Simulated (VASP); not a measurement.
MoPt2:

```
CELL_PARAMETERS angstrom
-1.37400 1.95750 4.11900
1.37400 -1.95750 4.11900
1.37400 1.95750 -4.11900
ATOMIC_POSITIONS crystal
Mo 0.00000 0.00000 0.00000
Pt 0.64700 0.64700 0.00000
Pt 0.35300 0.35300 0.00000
```

| Item | Value |
| --- | --- |
| Program | VASP 6.6.1 |
| Task | relaxation of cell and atoms |
| Functional | PBE |
| Potentials or basis | VASP PAW PBE potentials, release 64 (Mo_sv, Pt) |
| Cutoff | 520 eV |
| k mesh | 15 × 15 × 15 |
| Occupations | gaussian, width 0.1 eV |
| Spin | no spin polarisation |

At the start: pressure 21.5 GPa; volume 14.77 Å³/atom.

Question: Where does the relaxation end?

Answer: Over 12 steps the energy falls by 228.6 meV/atom and the volume is 15.38 Å³/atom (+4.1 %); space group Immm (No. 71, to 0.05 Å).

Step by step:
```csv
step,energy change (eV),largest force (eV/Å),pressure (GPa),volume (Å³)
1,0.0000,5.1223,21.50,44.31
2,1.2588,0.7682,-32.67,58.11
3,-0.5784,0.3582,-10.31,48.30
4,-0.6052,0.6747,-7.11,47.68
5,-0.6104,0.9288,-4.68,47.25
6,-0.6549,0.1582,7.12,45.05
7,-0.6661,0.4218,3.14,45.70
8,-0.6801,0.2799,-1.35,46.35
9,-0.6843,0.0578,-0.02,46.14
10,-0.6856,0.0139,-0.01,46.14
11,-0.6856,0.0169,-0.01,46.14
12,-0.6857,0.0055,-0.01,46.14
```

Final structure:
```
CELL_PARAMETERS angstrom
-1.38931 1.98620 4.17977
1.38931 -1.98620 4.17977
1.38931 1.98620 -4.17977
ATOMIC_POSITIONS crystal
Mo 0.00000 0.00000 0.00000
Pt 0.66319 0.66319 0.00000
Pt 0.33681 0.33681 0.00000
```

Time and hardware: the PBE cell relaxation behind this (3 atoms in its input) took 82 min (wall time) on one MPI rank of Intel Xeon Platinum 8175M (Skylake/Cascade Lake). Command: `mpirun -np 1 vasp_std > vasp.out`. The host was shared with other jobs.
